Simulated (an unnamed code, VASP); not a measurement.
# CdO (Monteponite) in VASP and in the unnamed code

The input INCAR:

```
SYSTEM = CdO
PREC = Accurate
ENCUT = 500
EDIFF = 1E-6
ISMEAR = -1
SIGMA = 0.05
LREAL = .FALSE.
LASPH = .TRUE.
NELM = 80
ALGO = Normal
ISIF = 2
LWAVE = .FALSE.
LCHARG = .FALSE.
GGA = PE
```

Contents of KPOINTS:

```
Automatic mesh
0
G
  10 10 10
  0 0 0
```

POSCAR

```
CdO
1.0
    0.0000000000      2.3495000000      2.3495000000
    2.3495000000      0.0000000000      2.3495000000
    2.3495000000      2.3495000000      0.0000000000
Cd O
1 1
Direct
    0.0000000000      0.0000000000      0.0000000000
    0.5000000000      0.5000000000      0.5000000000
```

The input KPOINTS_OPT:

```
path GXWKGLUWLK,UX
20
line-mode
reciprocal
 0.0000000000  0.0000000000  0.0000000000  G
 0.5000000000  0.0000000000  0.5000000000  X

 0.5000000000  0.0000000000  0.5000000000  X
 0.5000000000  0.2500000000  0.7500000000  W

 0.5000000000  0.2500000000  0.7500000000  W
 0.3750000000  0.3750000000  0.7500000000  K

 0.3750000000  0.3750000000  0.7500000000  K
 0.0000000000  0.0000000000  0.0000000000  G

 0.0000000000  0.0000000000  0.0000000000  G
 0.5000000000  0.5000000000  0.5000000000  L

 0.5000000000  0.5000000000  0.5000000000  L
 0.6250000000  0.2500000000  0.6250000000  U

 0.6250000000  0.2500000000  0.6250000000  U
 0.5000000000  0.2500000000  0.7500000000  W

 0.5000000000  0.2500000000  0.7500000000  W
 0.5000000000  0.5000000000  0.5000000000  L

 0.5000000000  0.5000000000  0.5000000000  L
 0.3750000000  0.3750000000  0.7500000000  K

 0.6250000000  0.2500000000  0.6250000000  U
 0.5000000000  0.0000000000  0.5000000000  X
```

The input input.yaml:

```yaml
crystal:
  lattice:
    - [0.0, 2.3495, 2.3495]
    - [2.3495, 0.0, 2.3495]
    - [2.3495, 2.3495, 0.0]
  atoms:
    - { symbol: Cd, position: [0.0, 0.0, 0.0] }
    - { symbol: O, position: [0.5, 0.5, 0.5] }
hamiltonian:
  xc: pbe
  pseudopotentials: { kind: paw }
kpoints:
  mp_grid: { grid: [10, 10, 10] }
  band_path:
    path:
      - [[0.0, 0.0, 0.0], [0.5, 0.0, 0.5], [0.5, 0.25, 0.75], [0.375, 0.375, 0.75], [0.0, 0.0, 0.0], [0.5, 0.5, 0.5], [0.625, 0.25, 0.625], [0.5, 0.25, 0.75], [0.5, 0.5, 0.5], [0.375, 0.375, 0.75]]
      - [[0.625, 0.25, 0.625], [0.5, 0.0, 0.5]]
    npoints: 14
scf:
  occupations: { method: fermi_dirac, width: 0.05 }
  n_extra_bands: 6
output:
  forces: true
  stress: true
  eigenvalues: true
  fatbands: false
```

Alike in both runs: task band structure; functional PBE; k mesh 10 × 10 × 10; occupations fermi-dirac, width 0.05 eV; no spin polarisation.

```csv
,VASP,unnamed code
version,VASP 6.6.1,unnamed code
potentials or method,"VASP PAW PBE potentials, release 54 (Cd, O)",unnamed-code PAW
plane-wave cutoff (eV),500,420
valence electrons in the cell,18,26
```

The unnamed code gave:

- gap on the k mesh at the Fermi level (eV): none
- pressure (GPa): 6.1

**Question.** Estimate VASP's values.

**Answer.** gap on the k mesh at the Fermi level (eV): none; pressure (GPa): 7.5.

A gap of «none» marks a metal or a gap that the smearing closes. With one functional, cell and mesh, what is left measures potentials, basis and numerics. The two sets of potentials don't hold the same shells in valence.

Caveats: this crystal is a semiconductor, whose small gap the functional closes, so the metal is an error of the method; the pressure holds a Pulay correction of +0.5 GPa for the finite cutoff (unnamed code).

Run times:

|  | VASP | unnamed code |
| --- | --- | --- |
| wall time | not given | 1.6 s |
| run on | 1 core | 2 threads |
| processor | AMD EPYC 7R13 (Zen 3) | Arm Neoverse V1 |
| launch command | `mpirun -np 1 vasp_std > vasp.out` | `dft run input.yaml --threads 2 --pin off --max-ram 5632MiB --backend cpu --events-out ev --progress --plain --runs-dir out` |

Each run was timed once on a host shared with other jobs, which can slow it. A run may also have computed things that aren't shown. The unnamed code was a development build.
